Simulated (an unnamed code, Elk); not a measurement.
**NaH: strain and displacement**

```xyz
2
Lattice="0.0000 2.4400 2.4400 2.4400 0.0000 2.4400 2.4400 2.4400 0.0000" Properties=species:S:1:pos:R:3 pbc="T T T"
Na    0.0000    0.0000    0.0000
H     2.4400    2.4400    2.4400
```

Atoms are numbered in the order listed.

The cell is COD entry 9008680, as deposited and not checked against the literature; nothing was relaxed.

These are results of Elk 11.2.3 with local patches, DFT, PBE, all-electron APW+lo, Dirac cores, scalar-relativistic bands, not measurements.

Numerical set-up: a Γ-centred 8×8×8 k mesh, Fermi–Dirac smearing of 0.0272 eV, R·Kmax = 8 on the mean sphere radius, lmax = 10, no spin polarisation; Elk's stock basis has no local orbital for empty d or f shells, so empty levels can lie too high; the unnamed code's LAPW agrees with Elk's plain run of this crystal within 0.15 eV in the gap (where the two part, Elk's levels and gaps are left out).

Semilocal functionals give too small gaps.

x, y and z are the Cartesian axes of the cell as listed; fractional coordinates follow a strain, and an engineering shear is twice the off-diagonal strain component.

Vzz stands for the principal value of largest size of the field-gradient tensor, whatever its axis.

Task: One change gave: Vzz in 10²¹ V/m²: Na1 0 → 0.12 (η = 0.95), H2 0 → -0.01 (η = 0.89); gap on the k mesh 3.71 → 3.59 eV. Which change was it?
A. xy engineering shear strain of +1 %
B. xy engineering shear strain of -4 %
C. atom 1 (Na) moved by (0.1000, 0.0000, 0.0000) Å

Result: B. For atom 1 (Na) moved by (0.1000, 0.0000, 0.0000) Å: Vzz in 10²¹ V/m²: Na1 0 → -0.05 (η = 0.00), H2 0 → 0.01 (η = 0.00); gap on the k mesh 3.71 → 3.71 eV. For xy engineering shear strain of +1 %: Vzz in 10²¹ V/m²: Na1 0 → -0.03 (η = 0.88), H2 0 → 0 (under 0.004); gap on the k mesh 3.71 → 3.68 eV.

Wall-clock with 2 atoms in the input: unnamed code, 4.1 s, on one thread of Arm Neoverse N1 or Arm Neoverse V1 (where recorded). Time covers all that its run computed. Some hosts were shared, and the unnamed code was a development build.
